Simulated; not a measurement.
## TlF: how the energy converges with the cutoff

TlF, Fmmm, a = 5.180 Å, b = 5.495 Å, c = 6.080 Å. The structure is a COD entry; whether it is the stable form wasn't checked. The program: PBEsol, PAW, cutoff varied, Γ-centred 8×8×8 mesh on 2 atoms, Gaussian smearing 0.02 eV; no spin polarisation. Single points at one geometry, the cutoff alone changed; ΔE is the energy at zero smearing over the run at 500 eV. The runs up to 350 eV lie under the cutoff recommended for these PAW datasets.

| cutoff (eV) | ΔE (meV/atom) |
| --- | --- |
| 250 | ? |
| 300 | 354.03 |
| 350 | 61.73 |
| 420 | 3.11 |

Question: Assume ΔE falls exponentially with the cutoff, fit y = ln ΔE against x, the cutoff in eV, to the other rows, and predict the missing value.

Answer: y = 5.869, 4.123, 1.135. Means x = 356.7, y = 3.7090; Σ(Δx)² = 7267, ΣΔxΔy = -288.2; the slope is their ratio. y = 17.85 − 0.03966 x, a factor of ten per 58 eV. At 250 eV this gives ΔE = 2793.36 meV/atom. The run gave 1780.22, a ratio of 1.57. Between neighbouring rows the decay runs from a factor of ten per 54 eV to one per 71 eV, so one exponential is only a rough guide.

Run times: 5 of the runs behind this (PBEsol single point; inputs of 2 atoms) took 0.56 to 0.91 s of wall time each (median 0.62 s), on 2 threads (processor not recorded). The program was a development build.
